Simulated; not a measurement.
# BN with arsenic replacing N: Gradients around a point defect

Defect: arsenic replacing N, neutral cell, 54 atoms; a supercell of BN (zinc blende type, F-43m) built from a COD entry, with the ions relaxed around the defect (PBE).

Space group F-43m (No. 216); a = 10.8450 Å.

| site | Wyckoff | site symmetry | x | y | z |
| --- | --- | --- | --- | --- | --- |
| B1 | 16e | .3m | 0.4040 | 0.0960 | 0.4040 |
| B3 | 24g | 2.mm | 0.7500 | 0.0826 | 0.7500 |
| B5 | 48h | ..m | 0.7507 | 0.9166 | 0.5834 |
| B14 | 4d | -43m | 0.7500 | 0.7500 | 0.7500 |
| B18 | 16e | .3m | 0.0835 | 0.5835 | 0.9165 |
| As | 4a | -43m | 0.5000 | 0.0000 | 0.5000 |
| N29 | 48h | ..m | 0.6700 | 0.0005 | 0.6700 |
| N32 | 16e | .3m | 0.8334 | 0.8334 | 0.6666 |
| N36 | 16e | .3m | 0.1666 | 0.6666 | 0.8334 |
| N42 | 24f | 2.mm | 0.0000 | 0.6666 | 0.0000 |

One atom of each set is listed; the run and its k-mesh use a cell of 54 atoms with edges of 7.67, 7.67, 7.67 Å.

All values are calculated (DFT, PBE, plane waves and PAW (field gradients read without the response of the frozen cores, which leaves them typically 4 to 6 % off), scalar-relativistic, 420 eV cutoff, Γ-centred 4×4×4 k-points, Fermi–Dirac smearing 0.01 eV), not measured.

C_Q = eQV_zz/h, which is 24.18 MHz for Q = 1 b and V_zz = 10²¹ V/m²; η = (V_xx − V_yy)/V_zz.

Moments used: Q(75As) = 311.0 mb; Q(11B) = 40.59 mb; Q(14N) = 20.44 mb.

**Question.** What gradients do the nuclei at and around the defect feel?

**Answer.** The run is not spin-polarised.

```csv
site,atoms alike,distance (Å),to the next image (Å),V_zz (10²¹ V/m²),η,C_Q (MHz)
As,1,0.00,7.67,0.00,–,0
B1,4,1.80,6.28,-1.14,0.00,-1.12
N29,12,2.61,5.06,-1.82,0.46,-0.899
B5,12,3.00,5.34,-0.085,0.11,-0.084
N42,6,3.62,5.72,0.075,0.24,0.037
B3,6,3.94,3.94,0.30,0.33,0.296
N32,4,4.43,4.43,0.19,0.00,0.095
N36,4,4.43,4.43,0.045,0.00,0.022
B18,4,4.70,4.70,-0.071,0.00,-0.070
B14,1,4.70,4.70,0.00,–,0
```

In the pure host every site is cubic and has no gradient, so all of these come from the defect and its images; values under about 0.05 can also be noise of the relaxation.

The impurity has 4 B at 1.80 Å.

The defect repeats with the cell of 54 atoms, so it feels its images. B3, N32, N36, B18 and B14 lie about as near to a second image as to the first, so V_zz and η there (zeros too) aren't those beside a lone defect. The relaxation keeps the site symmetry -43m of the start, so the impurity can't leave its site; a start off the site could end lower. The cell keeps the host's lattice, and with the defect in it the PBE pressure is 20 GPa.

The relaxation (5 steps) took 33 s of wall time (2 min of CPU time) and 1.7 GiB at its peak, on 4 threads of Intel Xeon Platinum 8488C (Sapphire Rapids) (x86_64; 16 cores open to the job, memory cap 8.0 GiB, no GPU), a shared host with a load of 0.2 a core.
